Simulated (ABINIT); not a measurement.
# AlIr (Pm-3m) in ABINIT: further runs

The runs below take AlIr through band structure, with PBEsol.

Everything below comes from runs of ABINIT 10.8.3 (patched build). Logs are shortened: lines on timing, memory, paths and dates and some standing lists are left out, and cuts for length are marked. The log counts tension as positive stress, the text compression.

## (1) The crystal as given

The structure is cubic, space group Pm-3m (No. 221). Conventional cell: a = 2.995 Å, b = 2.995 Å, c = 2.995 Å, α = 90.00°, β = 90.00°, γ = 90.00°. Ir (site symmetry m-3m) has 8 Al at 2.59 Å as nearest neighbours. Al (site symmetry m-3m) is surrounded by 8 Ir at 2.59 Å.

The cell comes from a database or a generator and needn't be the stable form of this composition.

## (2) Band structure, PBEsol

run.abi reads:

```
# Datasets: ground state, then fixed potential
ndtset 2

# Pseudopotentials
pp_dirpath "./"
pseudos "Ir.GGA_PBE-JTH.xml, Al.GGA_PBE-JTH.xml"

# Structure
acell 2.99455485 2.99455485 2.99455485 Angstrom
rprim
     1.0000000000     0.0000000000     0.0000000000
     0.0000000000     1.0000000000     0.0000000000
     0.0000000000     0.0000000000     1.0000000000
ntypat 2
znucl 77 13
natom 2
typat 1 2
xred
     0.5000000000     0.5000000000     0.5000000000
     0.0000000000     0.0000000000     0.0000000000

# Plane-wave basis
ecut 16.0
pawecutdg 32.0
pawxcdev 0

# Exchange and correlation
ixc -116133

# Bands and occupations
occopt 3
tsmear 0.05 eV

# SCF cycle
nstep 100

# Output
iomode 3
prtwf 0
prteig 0
prtebands 0
enunit 1
prtden1 1
prtvha1 1
prtvclmb1 1
prtpot1 1

# Dataset 1
kptopt1 1
ngkpt1 9 9 9
nshiftk1 1
shiftk1 0.0 0.0 0.0
nband1 13
tolvrs1 1.0e-9

# Dataset 2: bands along G-X-M-G-R-X
iscf2 -2
getden2 1
nband2 19
nbdbuf2 4
tolwfr2 1.0e-11
kptopt2 -5
ndivsm2 5
prteig2 1
kptbounds2
     0.0000000000     0.0000000000     0.0000000000
     0.0000000000     0.5000000000     0.0000000000
     0.5000000000     0.5000000000     0.0000000000
     0.0000000000     0.0000000000     0.0000000000
     0.5000000000     0.5000000000     0.5000000000
     0.0000000000     0.5000000000     0.0000000000
```

Potentials or basis: JTH PAW PBE v2.0.

Run with:

```sh
abinit run.abi > log 2>&1
```

run.abo:

```text
.Version 10.8.3 of ABINIT
 DATASET    1 : space group Pm -3 m (#221); Bravais cP (primitive cubic)
================================================================================
 Values of the parameters that define the memory need for DATASET  1.
     intxc =       0    ionmov =       0      iscf =      17    lmnmax =      18
     lnmax =       6     mgfft =      24  mpssoang =       3    mqgrid =    3001
     natom =       2  nloc_mem =       2    nspden =       1   nspinor =       1
    nsppol =       1      nsym =      48    n1xccc =       1    ntypat =       2
    occopt =       3   xclevel =       2
       mpw =         565          nfft =       13824          nkpt =          35
 PAW method is used; the additional fine FFT grid is defined by:
   mgfftf=        30    nfftf =     27000
================================================================================
================================================================================

 DATASET    2 : space group Pm -3 m (#221); Bravais cP (primitive cubic)
================================================================================
 Values of the parameters that define the memory need for DATASET  2.
     intxc =       0    ionmov =       0      iscf =      -2    lmnmax =      18
     lnmax =       6     mgfft =      24  mpssoang =       3    mqgrid =    3001
     natom =       2  nloc_mem =       2    nspden =       1   nspinor =       1
    nsppol =       1      nsym =      48    n1xccc =       1    ntypat =       2
    occopt =       3   xclevel =       2
       mpw =         564          nfft =       13824          nkpt =          34
 PAW method is used; the additional fine FFT grid is defined by:
   mgfftf=        30    nfftf =     27000
================================================================================
================================================================================

--------------------------------------------------------------------------------
------------- Echo of variables that govern the present computation ------------
--------------------------------------------------------------------------------
 -outvars: echo values of preprocessed input variables --------
            acell      5.6588885355E+00  5.6588885355E+00  5.6588885355E+00 Bohr
              amu      1.92220000E+02  2.69815390E+01
             ecut      1.60000000E+01 Hartree
           enunit           1
           getden1          0
           getden2          1
             iscf1         17
             iscf2         -2
              ixc     -116133
           jdtset        1    2
           kptopt1          1
           kptopt2         -5
         kptrlatt        9    0    0      0    9    0      0    0    9
          kptrlen1     5.09299968E+01
          kptrlen2     3.00000000E+01
            natom           2
            nband1         13
            nband2         19
           nbdbuf1          0
           nbdbuf2          4
           ndtset           2
           ndivsm1          0
           ndivsm2          5
            ngfft          24      24      24
          ngfftdg          30      30      30
             nkpt1         35
             nkpt2         34
            nstep         100
             nsym          48
           ntypat           2
           occopt           3
        pawecutdg      3.20000000E+01 Hartree
         pawxcdev           0
        prtebands           0
           prteig1          0
           prteig2          1
           prtpot1          1
           prtpot2          0
         prtvclmb1          1
         prtvclmb2          0
           prtvha1          1
           prtvha2          0
            prtwf           0
           shiftk1     0.00000000E+00  0.00000000E+00  0.00000000E+00
           shiftk2     5.00000000E-01  5.00000000E-01  5.00000000E-01
          spgroup         221
           tolvrs1     1.00000000E-09
           tolvrs2     0.00000000E+00
           tolwfr1     0.00000000E+00
           tolwfr2     1.00000000E-11
           tsmear      1.83746611E-03 Hartree
            typat      1  2
           useylm           1
           xangst      1.4972774250E+00  1.4972774250E+00  1.4972774250E+00
                       0.0000000000E+00  0.0000000000E+00  0.0000000000E+00
            xcart      2.8294442678E+00  2.8294442678E+00  2.8294442678E+00
                       0.0000000000E+00  0.0000000000E+00  0.0000000000E+00
             xred      5.0000000000E-01  5.0000000000E-01  5.0000000000E-01
                       0.0000000000E+00  0.0000000000E+00  0.0000000000E+00
            znucl       77.00000   13.00000

================================================================================

 chkinp: Checking input parameters for consistency, jdtset=   1.

[... 203 lines left out ...]
--- !DatasetInfo
iteration_state: {dtset: 2, }
dimensions: {natom: 2, nkpt: 34, mband: 19, nsppol: 1, nspinor: 1, nspden: 1, mpw: 564, }
cutoff_energies: {ecut:  16.0, pawecutdg:  32.0, }
electrons: {nelect:   1.80000000E+01, charge:   0.00000000E+00, occopt:   3.00000000E+00, tsmear:   1.83746611E-03, }
meta: {optdriver: 0, ionmov: 0, optcell: 0, iscf: -2, paral_kgb: 0, }
...

 mkfilename : getden/=0, take file _DEN from output of DATASET   1.

 Real(R)+Recip(G) space primitive vectors, cartesian coordinates (Bohr,Bohr^-1):
 R(1)=  5.6588885  0.0000000  0.0000000  G(1)=  0.1767131  0.0000000  0.0000000
 R(2)=  0.0000000  5.6588885  0.0000000  G(2)=  0.0000000  0.1767131  0.0000000
 R(3)=  0.0000000  0.0000000  5.6588885  G(3)=  0.0000000  0.0000000  0.1767131
 Unit cell volume ucvol=  1.8121470E+02 bohr^3
 Angles (23,13,12)=  9.00000000E+01  9.00000000E+01  9.00000000E+01 degrees

 Coarse grid specifications (used for wave-functions):

 getcut: wavevector=  0.0000  0.0000  0.0000  ngfft=  24  24  24
         ecut(hartree)=     16.000   => boxcut(ratio)=   2.35535

 getcut : COMMENT -
  Note that boxcut > 2.2 ; recall that boxcut=Gcut(box)/Gcut(sphere) = 2
  is sufficient for exact treatment of convolution.
  Such a large boxcut is a waste : you could raise ecut
  e.g. ecut=   22.190647 Hartrees makes boxcut=2

 Fine grid specifications (used for densities):

 getcut: wavevector=  0.0000  0.0000  0.0000  ngfft=  30  30  30
         ecut(hartree)=     32.000   => boxcut(ratio)=   2.08185
--------------------------------------------------------------------------------

================================================================================
 Non-SCF case, kpt    1 (  0.00000  0.00000  0.00000), residuals and eigenvalues=
  3.59E-12  3.96E-12  4.10E-12  1.52E-12  6.41E-12  4.50E-12  3.90E-12  1.50E-12
  7.26E-12  4.17E-12  4.51E-12  3.25E-12  4.69E-12  1.90E-12  2.41E-12  9.67E-12
  4.08E-09  2.28E-08  7.70E-07
 -1.3144E+00 -1.3144E+00 -1.3144E+00  5.5012E-02  2.9214E-01  2.9214E-01
  4.4189E-01  4.4189E-01  4.4189E-01  6.6276E-01  6.6276E-01  6.6276E-01
  6.7975E-01  8.7248E-01  8.7248E-01  9.3023E-01  1.1693E+00  1.1693E+00
  1.1693E+00
 Non-SCF case, kpt    2 (  0.00000  0.10000  0.00000), residuals and eigenvalues=
  3.28E-12  6.56E-12  6.17E-12  1.51E-12  7.73E-12  7.58E-12  1.30E-12  1.34E-12
  9.95E-12  1.55E-12  8.76E-12  6.72E-12  3.79E-12  3.23E-12  3.53E-12  2.47E-12
[... 247 lines left out ...]
  2.72E-12  3.81E-12  4.19E-12  1.94E-12  1.89E-12  9.41E-12  3.38E-12  6.36E-12
  4.51E-12  6.84E-12  2.22E-08
 -1.3202E+00 -1.3142E+00 -1.3142E+00  1.9694E-01  2.3687E-01  3.2526E-01
  3.6249E-01  3.8027E-01  4.4369E-01  5.1645E-01  6.7796E-01  7.3124E-01
  8.1478E-01  8.3862E-01  8.7248E-01  9.4904E-01  9.7466E-01  1.0578E+00
  1.1406E+00
 Non-SCF case, kpt   34 (  0.00000  0.50000  0.00000), residuals and eigenvalues=
  5.98E-12  2.71E-12  2.11E-12  7.94E-12  2.33E-12  2.41E-12  2.98E-12  4.37E-12
  1.63E-12  3.00E-12  2.63E-12  1.22E-12  7.33E-12  2.66E-12  3.49E-12  9.84E-12
  4.82E-12  3.29E-12  4.35E-10
 -1.3203E+00 -1.3140E+00 -1.3140E+00  1.8838E-01  2.3923E-01  3.2088E-01
  3.7061E-01  3.7061E-01  4.5218E-01  5.1624E-01  6.7805E-01  7.2429E-01
  8.4237E-01  8.4237E-01  9.2752E-01  9.3590E-01  9.3590E-01  1.0046E+00
  1.1398E+00

--- !ResultsGS
iteration_state: {dtset: 2, }
comment   : Summary of ground state results
lattice_vectors:
- [  5.6588885,   0.0000000,   0.0000000, ]
- [  0.0000000,   5.6588885,   0.0000000, ]
- [  0.0000000,   0.0000000,   5.6588885, ]
lattice_lengths: [   5.65889,    5.65889,    5.65889, ]
lattice_angles: [ 90.000,  90.000,  90.000, ] # degrees, (23, 13, 12)
lattice_volume:   1.8121470E+02
convergence: {deltae:  0.000E+00, res2:  0.000E+00, residm:  9.989E-12, diffor:  0.000E+00, }
etotal    :  -7.92906747E+01
entropy   :   0.00000000E+00
fermie    :   5.05353453E-01
cartesian_stress_tensor: null
pressure_GPa: null
xred      :
- [  5.0000E-01,   5.0000E-01,   5.0000E-01, Ir]
- [  0.0000E+00,   0.0000E+00,   0.0000E+00, Al]
cartesian_forces: null
force_length_stats: {min: null, max: null, mean: null, }
...

 Integrated electronic density in atomic spheres:
 ------------------------------------------------
 Atom  Sphere_radius  Integrated_density
    1        2.51066         13.67613485
    2        1.90363          0.81506624

================================================================================

 ----iterations are completed or convergence reached----

 Mean square residual over all n,k,spin=   47.067E-13; max=  99.891E-13
 reduced coordinates (array xred) for    2 atoms
       0.500000000000      0.500000000000      0.500000000000
       0.000000000000      0.000000000000      0.000000000000

 cartesian coordinates (angstrom) at end:
    1      1.49727742500000     1.49727742500000     1.49727742500000
    2      0.00000000000000     0.00000000000000     0.00000000000000
 length scales=  5.658888535509  5.658888535509  5.658888535509 bohr
              =  2.994554850000  2.994554850000  2.994554850000 angstroms
 Eigenvalues (   eV  ) for nkpt=  34  k points:
 kpt#   1, nband= 19, wtk=  1.00000, kpt=  0.0000  0.0000  0.0000 (reduced coord)
 -35.76795  -35.76795  -35.76795    1.49695    7.94948    7.94948   12.02437   12.02437
  12.02437   18.03462   18.03462   18.03462   18.49701   23.74145   23.74145   25.31297
  31.81703   31.81703   31.81705
 kpt#   2, nband= 19, wtk=  1.00000, kpt=  0.0000  0.1000  0.0000 (reduced coord)
 -35.78327  -35.76678  -35.76678    1.69937    8.01525    8.02760   11.76695   11.76695
  12.05009   17.10913   18.44117   18.44117   18.46129   23.21360   24.20625   26.18399
  31.34842   31.34842   32.29920
 kpt#   3, nband= 19, wtk=  1.00000, kpt=  0.0000  0.2000  0.0000 (reduced coord)
 -35.82303  -35.76353  -35.76353    2.28643    8.15138    8.19528   11.19724   11.19724
  12.11851   15.51970   18.45897   19.45574   19.45574   22.05667   24.59442   28.64063
  29.86630   29.86630   33.00996
 kpt#   4, nband= 19, wtk=  1.00000, kpt=  0.0000  0.3000  0.0000 (reduced coord)
 -35.87184  -35.75952  -35.75952    3.19813    7.98109    8.43516   10.62312   10.62312
  12.20505   14.38912   18.46281   20.75994   20.75994   20.86938   24.88390   28.06098
  28.06098   30.06459   31.92404
 kpt#   5, nband= 19, wtk=  1.00000, kpt=  0.0000  0.4000  0.0000 (reduced coord)
[... 105 lines left out ...]
  12.02632   14.16803   18.42275   19.85949   20.74439   20.74883   21.47266   26.27473
  28.76838   31.69546   32.55896
 kpt#  32, nband= 19, wtk=  1.00000, kpt=  0.1429  0.5000  0.1429 (reduced coord)
 -35.91947  -35.78206  -35.78110    6.03120    6.33565    9.20924    9.30837   11.04689
  11.43258   14.08842   18.43310   20.32255   21.21512   21.84808   22.40067   26.92505
  26.98649   31.04002   31.66558
 kpt#  33, nband= 19, wtk=  1.00000, kpt=  0.0714  0.5000  0.0714 (reduced coord)
 -35.92435  -35.76218  -35.76190    5.35890    6.44569    8.85085    9.86388   10.34777
  12.07343   14.05320   18.44822   19.89816   22.17129   22.82009   23.74141   25.82460
  26.52190   28.78375   31.03730
 kpt#  34, nband= 19, wtk=  1.00000, kpt=  0.0000  0.5000  0.0000 (reduced coord)
 -35.92611  -35.75503  -35.75503    5.12603    6.50966    8.73155   10.08477   10.08477
  12.30452   14.04748   18.45070   19.70895   22.92210   22.92210   25.23903   25.46711
  25.46711   27.33760   31.01449

== END DATASET(S) ==============================================================
================================================================================

 -outvars: echo values of variables after computation  --------
            acell      5.6588885355E+00  5.6588885355E+00  5.6588885355E+00 Bohr
           etotal1    -7.9290674653E+01
            fcart1    -0.0000000000E+00 -0.0000000000E+00 -0.0000000000E+00
                      -0.0000000000E+00 -0.0000000000E+00 -0.0000000000E+00
           strten1     3.0816397049E-05  3.0816397049E-05  3.0816397049E-05
                       0.0000000000E+00  0.0000000000E+00  0.0000000000E+00
           xangst      1.4972774250E+00  1.4972774250E+00  1.4972774250E+00
                       0.0000000000E+00  0.0000000000E+00  0.0000000000E+00
             xred      5.0000000000E-01  5.0000000000E-01  5.0000000000E-01
                       0.0000000000E+00  0.0000000000E+00  0.0000000000E+00
 Calculation completed.
```

It took 25 s on 1 thread of AMD EPYC 7R43 (Zen 3), shared host; peak memory 0.1 GiB.

Results:

| Item | Value |
| --- | --- |
| Free energy | -2157.6092 eV |
| Pressure | -0.9 GPa |
| Band gap on the k mesh | none (metal or under the smearing width) |
| Valence electrons inside the program's atomic spheres | Ir 13.68; Al 0.82 |

Levels at the corners of the path, in eV from the Fermi level:
```
point  band 7  band 8  band 9  band 10  band 11  band 12
    Γ   -1.73   -1.73   -1.73     4.28     4.28     4.28
    X   -3.67   -3.67   -1.45     0.30     4.70     5.96
    M   -3.21   -3.21   -3.21    -0.20     2.24     4.72
    Γ   -1.73   -1.73   -1.73     4.28     4.28     4.28
    R   -0.09   -0.09    1.07     2.06     2.06     2.06
    X   -3.67   -3.67   -1.45     0.30     4.70     5.96
```

Caveat: the PAW data sets were made with another functional, which shifts forces and pressure a little; spin-orbit coupling is left out, which moves the levels of the heavy elements.

## (3) Band structure, PBEsol, spin-orbit coupling, no magnetisation

Changes to run.abi since step 2:

```diff
@@ -33,2 +33,7 @@
 
+# Spin
+nspinor 2
+nspden 1
+pawspnorb 1
+
 # SCF cycle
@@ -48,3 +53,3 @@
 # Dataset 1
-kptopt1 1
+kptopt1 4
 ngkpt1 9 9 9
@@ -52,3 +57,3 @@
 shiftk1 0.0 0.0 0.0
-nband1 13
+nband1 26
 tolvrs1 1.0e-9
@@ -58,4 +63,4 @@
 getden2 1
-nband2 19
-nbdbuf2 4
+nband2 38
+nbdbuf2 8
 tolwfr2 1.0e-11
```

Potentials or basis: JTH PAW PBE v2.0.

Run with:

```sh
abinit run.abi > log 2>&1
```

It took 82 s on 1 thread of AMD EPYC 7R43 (Zen 3), shared host; peak memory 0.12 GiB.

It converged, with:

| Quantity | Value |
| --- | --- |
| Free energy | -2159.3690 eV |
| Pressure | -0.1 GPa |
| Band gap on the k mesh | none (metal or under the smearing width) |
| Valence electrons inside the program's atomic spheres | Ir 13.68; Al 0.81 |

Levels at the corners of the path, in eV from the Fermi level:
| point | band 15 | band 16 | band 17 | band 18 | band 19 | band 20 | band 21 | band 22 |
| --- | --- | --- | --- | --- | --- | --- | --- | --- |
| Γ | -2.00 | -2.00 | -1.26 | -1.26 | 3.51 | 3.51 | 4.54 | 4.54 |
| X | -3.50 | -3.50 | -1.42 | -1.42 | 0.30 | 0.30 | 4.49 | 4.49 |
| M | -3.10 | -3.10 | -2.79 | -2.79 | -0.24 | -0.24 | 2.22 | 2.22 |
| Γ | -2.00 | -2.00 | -1.26 | -1.26 | 3.51 | 3.51 | 4.54 | 4.54 |
| R | -0.16 | -0.16 | 0.65 | 0.65 | 1.03 | 1.03 | 2.77 | 2.77 |
| X | -3.50 | -3.50 | -1.42 | -1.42 | 0.30 | 0.30 | 4.49 | 4.49 |

Caveat: the PAW data sets were made with another functional, which shifts forces and pressure a little.
